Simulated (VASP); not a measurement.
Here is a VASP 6.6.1 calculation.

File INCAR:

```
ALGO = Normal ; EDIFF = 1E-8
ENCUT = 520 ; GGA = PE
IBRION = 8 ; ISIF = 2
ISMEAR = 0 ; ISPIN = 2
LASPH = True ; LCHARG = False
LEPSILON = True ; LMAXMIX = 4
LORBIT = 11 ; LREAL = False
LWAVE = False ; MAGMOM = 1 0 0
NELM = 150 ; PREC = Accurate
SIGMA = 0.02
```

File KPOINTS:

```
k-points
0
Gamma
  8 8 5
```

POSCAR

```
NiO2
1.0
    2.7987818650      0.0000000000      0.0000000000
   -1.3993909325      2.4238161948      0.0000000000
    0.0000000000      0.0000000000      4.6182730000
Ni O
1 2
Direct
    0.0000000000      0.0000000000      0.5000000000
    0.3333333333      0.6666666667      0.2939610000
    0.6666666667      0.3333333333      0.7060390000
```

Potentials or basis: VASP PAW PBE potentials, release 64 (Ni, O).

Launch:

```console
$ cat potpaw_PBE.64/Ni/POTCAR potpaw_PBE.64/O/POTCAR > POTCAR
$ mpirun -np 1 vasp_std > vasp.out
```

(1) What does it give for the electronic dielectric tensor (diagonal)?

(2) Estimate the Born charges (mean of the diagonal).

(3) Predict the net moment.

(4) Predict the band gap on the k mesh.

## Answers

(1) 15.38, 15.38, 4.20.

(2) Ni +2.70; O -1.35 e.

(3) 0.00 μB per cell.

(4) 1.00 eV, indirect (least direct gap 1.22 eV).

Caveat: an odd mesh through Γ misses points on the zone boundary, where band edges often lie.

Cost: the VASP run behind this (3 atoms in its input) took 6.6 min on one MPI rank of Intel Xeon 6975P-C (Granite Rapids). The host was shared, so the time is rough.
